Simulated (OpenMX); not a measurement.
# SiC (Moissanite) (P6_3mc) in OpenMX: further runs

Runs on SiC (Moissanite). Level: PBE. Tasks: band structure.

All numbers are computed with OpenMX 3.8.5; they aren't measurements. Logs are shortened: lines on timing, memory, paths and dates and some standing lists are left out, and cuts for length are marked.

### Step 1. The crystal as given

Symmetry: P6_3mc, No. 186, hexagonal system. The conventional cell has a = 3.076 Å, b = 3.076 Å, c = 5.048 Å, α = 90.00°, β = 90.00°, γ = 120.00°. Si (site symmetry 3m) has 4 C at 1.87 to 1.94 Å as nearest neighbours. Around C (site symmetry 3m) lie 4 Si at 1.87 to 1.94 Å.

### Step 2. Band structure, PBE

Input file SiC.dat:

```
System.CurrrentDirectory             ./
System.Name                          SiC
DATA.PATH                            ./DFT_DATA13
level.of.stdout                      1
level.of.fileout                     0
Species.Number                       2
<Definition.of.Atomic.Species
  Si  Si7.0-s1p1d1           Si_PBE13
  C   C5.0-s1p1              C_PBE13
Definition.of.Atomic.Species>

Atoms.Number                         4
Atoms.SpeciesAndCoordinates.Unit     FRAC
<Atoms.SpeciesAndCoordinates
    1  Si    0.6666666667    0.3333333333    0.5000000000   2.000  2.000
    2  Si    0.3333333333    0.6666666667    0.0000000000   2.000  2.000
    3  C     0.6666666667    0.3333333333    0.8850000000   2.000  2.000
    4  C     0.3333333333    0.6666666667    0.3850000000   2.000  2.000
Atoms.SpeciesAndCoordinates>

Atoms.UnitVectors.Unit               Ang
<Atoms.UnitVectors
     3.0760000000    0.0000000000    0.0000000000
    -1.5380000000    2.6638941420    0.0000000000
     0.0000000000    0.0000000000    5.0480000000
Atoms.UnitVectors>

scf.XcType                           GGA-PBE
scf.SpinPolarization                 off
scf.ElectronicTemperature            580.226
scf.energycutoff                     300.0
scf.maxIter                          100
scf.EigenvalueSolver                 band
scf.Kgrid                            7 7 5
scf.Mixing.Type                      rmm-diisk
scf.Init.Mixing.Weight               0.05
scf.Min.Mixing.Weight                0.001
scf.Max.Mixing.Weight                0.3
scf.Mixing.History                   25
scf.Mixing.StartPulay                8
scf.criterion                        1.0e-8
scf.stress.tensor                    on
MD.Type                              nomd
Band.dispersion                      on
Band.Nkpath                          9
<Band.kpath
   17   0.000000  0.000000  0.000000    0.500000  0.000000  0.000000  G M
   10   0.500000  0.000000  0.000000    0.333333  0.333333  0.000000  M K
   20   0.333333  0.333333  0.000000    0.000000  0.000000  0.000000  K G
    9   0.000000  0.000000  0.000000    0.000000  0.000000  0.500000  G A
   17   0.000000  0.000000  0.500000    0.500000  0.000000  0.500000  A L
   10   0.500000  0.000000  0.500000    0.333333  0.333333  0.500000  L H
   20   0.333333  0.333333  0.500000    0.000000  0.000000  0.500000  H A
    9   0.500000  0.000000  0.500000    0.500000  0.000000  0.000000  L M
    9   0.333333  0.333333  0.000000    0.333333  0.333333  0.500000  K H
Band.kpath>
```

Potentials or basis: OpenMX 2013 PBE set, Si7.0-s1p1d1, C5.0-s1p1, grid cutoff 300 Ry.

Launch:

```
openmx SiC.dat -nt 1 > SiC.std
```

SiC.out:

```text
Required cutoff energy (Ryd) for 3D-grids = 300.0000
      Used cutoff energy (Ryd) for 3D-grids = 305.3404, 305.3404, 316.2648
  Num. of grids of a-, b-, and c-axes = 28, 28, 54

  Num.Grid1.    28
  Num.Grid2.    28
  Num.Grid3.    54

  Cell_Volume =    279.138118916303 (Bohr^3)
  GridVol     =      0.006593398500 (Bohr^3)
  Cell vectors (bohr) of the grid cell (gtv)
    gtv_a =  0.207599897888,  0.000000000000,  0.000000000000
    gtv_b = -0.103799948944,  0.179786785391,  0.000000000000
    gtv_c =  0.000000000000,  0.000000000000,  0.176654385006
    |gtv_a| =  0.207599897888
    |gtv_b| =  0.207599897886
    |gtv_c| =  0.176654385006

***********************************************************

***********************************************************
                  SCF history at MD= 1
***********************************************************

   SCF=   1  NormRD=  1.000000000000  Uele= -5.495837211328
   SCF=   2  NormRD=  1.640337365046  Uele= -5.510367089026
   SCF=   3  NormRD=  1.619746910662  Uele= -5.513612305898
   SCF=   4  NormRD=  1.169511889050  Uele= -5.580971355995
   SCF=   5  NormRD=  0.845137129436  Uele= -5.624375024154
   SCF=   6  NormRD=  0.611129320179  Uele= -5.653244454610
   SCF=   7  NormRD=  0.442163109588  Uele= -5.672890332076
   SCF=   8  NormRD=  0.320074621253  Uele= -5.686490013680
   SCF=   9  NormRD=  0.007196998069  Uele= -5.719839362021
   SCF=  10  NormRD=  0.000636596643  Uele= -5.720281536135
   SCF=  11  NormRD=  0.000553503269  Uele= -5.720566005323
   SCF=  12  NormRD=  0.000006721117  Uele= -5.720423620218
   SCF=  13  NormRD=  0.000005468012  Uele= -5.720424638276
   SCF=  14  NormRD=  0.000001290850  Uele= -5.720423444204
   SCF=  15  NormRD=  0.000000350624  Uele= -5.720423173770
   SCF=  16  NormRD=  0.000000129298  Uele= -5.720423110203
   SCF=  17  NormRD=  0.000000001812  Uele= -5.720423072572
   SCF=  18  NormRD=  0.000000000131  Uele= -5.720423073058

***********************************************************
        Total energy (Hartree) at MD = 1
***********************************************************

  Uele.         -5.720423073058

  Ukin.         11.189242845031
  UH0.        -384.744979653246
  UH1.           0.096758495830
  Una.          -9.063602563389
  Unl.           0.323125392454
  Uxc0.         -3.407324886775
  Uxc1.         -3.407324886775
  Ucore.       369.186172481586
  Uhub.          0.000000000000
  Ucs.           0.000000000000
  Uzs.           0.000000000000
  Uzo.           0.000000000000
  Uef.           0.000000000000
  UvdW           0.000000000000
  Utot.        -19.827932775284

  Note:
[... 19 lines left out ...]
  (see also PRB 72, 045121(2005) for the energy contributions)

  Chemical potential (Hartree)      -0.078125000000

***********************************************************
           Eigenvalues (Hartree) of SCF KS-eq.
***********************************************************

   Chemical Potential (Hatree) =  -0.07812500000000
   Number of States            =  16.00000000000000
   Eigenvalues
              Up-spin           Down-spin

   kloop=0
   k1=  -0.42857 k2=  -0.42857 k3=  -0.40000

    1   -0.55606835133752  -0.55606835133752
    2   -0.53890206379899  -0.53890206379899
    3   -0.43698342979292  -0.43698342979292
    4   -0.41918094934166  -0.41918094934166
    5   -0.29451872749598  -0.29451872749598
    6   -0.26809888860115  -0.26809888860115
    7   -0.22533419475214  -0.22533419475214
    8   -0.19799127328438  -0.19799127328438
    9    0.01698316226362   0.01698316226362
   10    0.05408701212396   0.05408701212396
   11    0.10779456856378   0.10779456856378
   12    0.12530325969848   0.12530325969848
   13    0.21396891982601   0.21396891982601
   14    0.27174823425344   0.27174823425344
   [... 12 higher levels ...]

   kloop=1
   k1=  -0.42857 k2=  -0.42857 k3=  -0.20000

    1   -0.57046616864109  -0.57046616864109
    2   -0.53001498161312  -0.53001498161312
    3   -0.42862755012467  -0.42862755012467
    4   -0.38650170494497  -0.38650170494497
    5   -0.31420108912453  -0.31420108912453
    6   -0.27641620607419  -0.27641620607419
    7   -0.24218494272960  -0.24218494272960
    8   -0.22207612410504  -0.22207612410504
    9    0.01844396336356   0.01844396336356
   10    0.05868320792484   0.05868320792484
   11    0.14119869087986   0.14119869087986
   12    0.17167635888416   0.17167635888416
   13    0.20184683977271   0.20184683977271
   14    0.30626027231104   0.30626027231104
   [... 12 higher levels ...]

   [... 120 further k-points ...]

   kloop=122
   k1=   0.00000 k2=  -0.00000 k3=   0.00000

    1   -0.70319491851698  -0.70319491851698
    2   -0.57811781743763  -0.57811781743763
    3   -0.44507221197798  -0.44507221197798
    4   -0.19092797474886  -0.19092797474886
    5   -0.19088262439049  -0.19088262439049
    6   -0.14381108609621  -0.14381108609621
    7   -0.14375478648222  -0.14375478648222
    8   -0.13328468401461  -0.13328468401461
    9    0.05956886527049   0.05956886527049
   10    0.11969447538823   0.11969447538823
   11    0.12671930176368   0.12671930176368
   12    0.12677106920298   0.12677106920298
   13    0.16617200669174   0.16617200669174
   14    0.20862644930495   0.20862644930495
   [... 12 higher levels ...]

***********************************************************
                   Mulliken populations
***********************************************************

  Total spin moment (muB)   0.000000000

                    Up spin      Down spin     Sum           Diff
      1   Si      1.530527370  1.530527370   3.061054740   0.000000000
      2   Si      1.530527370  1.530527370   3.061054740   0.000000000
      3    C      2.469472630  2.469472630   4.938945260   0.000000000
      4    C      2.469472630  2.469472630   4.938945260   0.000000000

 Sum of MulP: up   =     8.00000 down          =     8.00000
              total=    16.00000 ideal(neutral)=    16.00000

  Decomposed Mulliken populations

    1   Si          Up spin      Down spin     Sum           Diff
            multiple
  s           0    0.503655415  0.503655415   1.007310829   0.000000000
   sum over m      0.503655415  0.503655415   1.007310829   0.000000000
   sum over m+mul  0.503655415  0.503655415   1.007310829   0.000000000
  px          0    0.275331479  0.275331479   0.550662959   0.000000000
  py          0    0.275316473  0.275316473   0.550632946   0.000000000
  pz          0    0.269527225  0.269527225   0.539054450   0.000000000
   sum over m      0.820175178  0.820175178   1.640350355   0.000000000
   sum over m+mul  0.820175178  0.820175178   1.640350355   0.000000000
  d3z^2-r^2   0    0.054148896  0.054148896   0.108297792   0.000000000
  dx^2-y^2    0    0.045481780  0.045481780   0.090963560   0.000000000
  dxy         0    0.045477790  0.045477790   0.090955581   0.000000000
  dxz         0    0.030794880  0.030794880   0.061589760   0.000000000
  dyz         0    0.030793432  0.030793432   0.061586863   0.000000000
   sum over m      0.206696778  0.206696778   0.413393556   0.000000000
   sum over m+mul  0.206696778  0.206696778   0.413393556   0.000000000

    2   Si          Up spin      Down spin     Sum           Diff
            multiple
  s           0    0.503655415  0.503655415   1.007310829   0.000000000
   sum over m      0.503655415  0.503655415   1.007310829   0.000000000
   sum over m+mul  0.503655415  0.503655415   1.007310829   0.000000000
  px          0    0.275331479  0.275331479   0.550662959   0.000000000
  py          0    0.275316473  0.275316473   0.550632947   0.000000000
  pz          0    0.269527225  0.269527225   0.539054450   0.000000000
   sum over m      0.820175178  0.820175178   1.640350355   0.000000000
   sum over m+mul  0.820175178  0.820175178   1.640350355   0.000000000
  d3z^2-r^2   0    0.054148896  0.054148896   0.108297792   0.000000000
  dx^2-y^2    0    0.045481780  0.045481780   0.090963560   0.000000000
  dxy         0    0.045477790  0.045477790   0.090955581   0.000000000
  dxz         0    0.030794880  0.030794880   0.061589760   0.000000000
  dyz         0    0.030793431  0.030793431   0.061586863   0.000000000
   sum over m      0.206696778  0.206696778   0.413393556   0.000000000
   sum over m+mul  0.206696778  0.206696778   0.413393556   0.000000000

    3    C          Up spin      Down spin     Sum           Diff
            multiple
  s           0    0.667594396  0.667594396   1.335188792   0.000000000
   sum over m      0.667594396  0.667594396   1.335188792   0.000000000
   sum over m+mul  0.667594396  0.667594396   1.335188792   0.000000000
  px          0    0.601648298  0.601648298   1.203296595   0.000000000
  py          0    0.601580501  0.601580501   1.203161002   0.000000000
  pz          0    0.598649435  0.598649435   1.197298871   0.000000000
   sum over m      1.801878234  1.801878234   3.603756468   0.000000000
   sum over m+mul  1.801878234  1.801878234   3.603756468   0.000000000

    4    C          Up spin      Down spin     Sum           Diff
            multiple
  s           0    0.667594396  0.667594396   1.335188792   0.000000000
   sum over m      0.667594396  0.667594396   1.335188792   0.000000000
   sum over m+mul  0.667594396  0.667594396   1.335188792   0.000000000
  px          0    0.601648298  0.601648298   1.203296595   0.000000000
  py          0    0.601580501  0.601580501   1.203161002   0.000000000
  pz          0    0.598649435  0.598649435   1.197298871   0.000000000
   sum over m      1.801878234  1.801878234   3.603756468   0.000000000
   sum over m+mul  1.801878234  1.801878234   3.603756468   0.000000000

***********************************************************
       xyz-coordinates (Ang) and forces (Hartree/Bohr)
***********************************************************

<coordinates.forces
  4
    1    Si     1.53800   0.88796   2.52400   0.000026198462  0.000136061620  0.017603606300
    2    Si    -0.00000   1.77593   0.00000  -0.000026199461 -0.000136061042  0.017603606284
    3     C     1.53800   0.88796   4.46748   0.000029151766  0.000124315805 -0.017593351789
    4     C    -0.00000   1.77593   1.94348  -0.000029150769 -0.000124316381 -0.017593351789
coordinates.forces>

***********************************************************
       Fractional coordinates of the final structure
***********************************************************

     1     Si     0.66666666670000   0.33333333330000   0.50000000000000
     2     Si     0.33333333330000   0.66666666670000   0.00000000000000
     3      C     0.66666666670000   0.33333333330000   0.88500000000000
     4      C     0.33333333330000   0.66666666670000   0.38500000000000
```

Run time: 32 s. Hardware: 1 thread of Arm Neoverse V2, shared host; peak memory 0.39 GiB.

The run converged, but some of its settings lie outside the range that counts as converged, so its numbers aren't taken as properties of the crystal.

Results:

| Item | Value |
| --- | --- |
| Free energy | -539.5455 eV |
| Pressure | 10.5 GPa |
| Largest force | 0.905 eV/Å |
| Band gap on the k mesh | 3.22 eV, indirect (least direct gap 4.65 eV) |
| Band gap along the path | 3.06 eV, indirect (least direct gap 4.58 eV) |
| Mulliken charges | Si +0.94; C -0.94 e |

Caveat: Mulliken charges move with the basis; the mesh misses the band edges, which the band path finds closer together; the basis of atomic orbitals isn't converged, which shifts pressures, moduli and gaps.

(Continued in part 2 of 2.)
